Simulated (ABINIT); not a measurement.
Runs of ABINIT 10.8.3 (patched build) on ScS. The structure is cubic, space group Fm-3m (No. 225). The conventional cell has a = 5.166 Å, b = 5.166 Å, c = 5.166 Å, α = 90.00°, β = 90.00°, γ = 90.00°. Around Sc (site symmetry m-3m) lie 6 S at 2.58 Å. S (site symmetry m-3m) has 6 Sc at 2.58 Å as nearest neighbours. 

```tsv
task	level	potentials or basis	k mesh	dispersion computed by	mesh quality	gap on the mesh (eV)	pressure (GPa)
single point	PBE	JTH PAW PBE v2.0	5 × 5 × 5	-	coarse	none	3.2
band structure	LDA	JTH PAW LDA v2.0	9 × 9 × 9	-	not flagged	none	(b)
single point	PBE	JTH PAW PBE v2.0	4 × 4 × 4	-	coarse	none	3.2
single point	PBEsol	JTH PAW PBE v2.0	4 × 4 × 4	-	coarse	none	-0.9
band structure	BLYP	JTH PAW PBE v2.0	9 × 9 × 9	-	not flagged	none	8.4
single point	LDA	JTH PAW LDA v2.0	5 × 5 × 5	-	coarse	none	(a)
band structure	RPBE	JTH PAW PBE v2.0	9 × 9 × 9	-	not flagged	none	5.8
```

Alike in all rows: no spin polarisation; cell as given; cutoff (eV) 544; smearing fermi-dirac 0.05 eV.

**Question.** Fill in the values left out.

**Answer.** (a) -4.1; (b) -4.3.

Caveats: some runs use coarse meshes; the PAW data sets were made with another functional, which shifts forces and pressure a little (some runs).

A gap of «none» marks a metal or a gap under the smearing width.

Wall times with 2 atoms in the input: LDA single point, 6.3 s; PBE single point (2 runs), 6.1 to 9.9 s each; PBEsol single point, 9.8 s; RPBE band structure, 51 s; LDA band structure, 67 s; BLYP band structure, 72 s. They ran on one thread of Arm Neoverse V1 or Arm Neoverse V2. Launch command: `abinit run.abi > log 2>&1`. This isn't a like-for-like benchmark. The hosts were shared with other jobs.
